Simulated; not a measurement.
Here is a calculation.

File input:

```
crystal:
  lattice:
    - [4.16, 0.0, 0.0]
    - [-2.08, 3.6026656797, 0.0]
    - [0.0, 0.0, 6.82]
  atoms:
    - { symbol: I, position: [0.6666666667, 0.3333333333, 0.75] }
    - { symbol: I, position: [0.3333333333, 0.6666666667, 0.25] }
    - { symbol: Mn, position: [0.0, 0.0, 0.0], spin: 4.0 }
hamiltonian:
  xc: pbe0
  pseudopotentials: { kind: paw }
magnetization:
  spin_polarized: true
kpoints:
  mp_grid: { grid: [6, 6, 4] }
  band_path:
    path:
      - [[0.0, 0.0, 0.0], [0.5, 0.0, 0.0], [0.3333333333, 0.3333333333, 0.0], [0.0, 0.0, 0.0], [0.0, 0.0, 0.5], [0.5, 0.0, 0.5], [0.3333333333, 0.3333333333, 0.5], [0.0, 0.0, 0.5]]
      - [[0.5, 0.0, 0.5], [0.5, 0.0, 0.0]]
      - [[0.3333333333, 0.3333333333, 0.0], [0.3333333333, 0.3333333333, 0.5]]
    npoints: 4
scf:
  occupations: { method: fermi_dirac, width: 0.05 }
  n_extra_bands: 7
output:
  forces: true
  stress: true
  eigenvalues: true
  fatbands: false
```

(1) What does it give for the largest force?

(2) Predict the pressure.

## Answers

(1) 0.355 eV/Å.

(2) -0.3 GPa.

Caveat: the magnetic or orbital state may not be the lowest; spin-orbit coupling is left out, which moves the levels of the heavy elements; the cell's inner coordinates are idealised or old, which leaves forces on the atoms; this functional lacks dispersion, which binds the layers, so the pressure and a relaxed spacing across them are unreliable; the PAW data sets come from PBE, with cores solved anew for the run's functional, which leaves a small shift of forces and pressure; the thresholds are loose for stress.

Timing: a run of the PBE0 band structure behind this (3 atoms in its input) took 4.1 min on one NVIDIA H100 GPU, with 2 threads of AMD EPYC 7R13 (Zen 3). The host was shared with other jobs. The program was a development build.
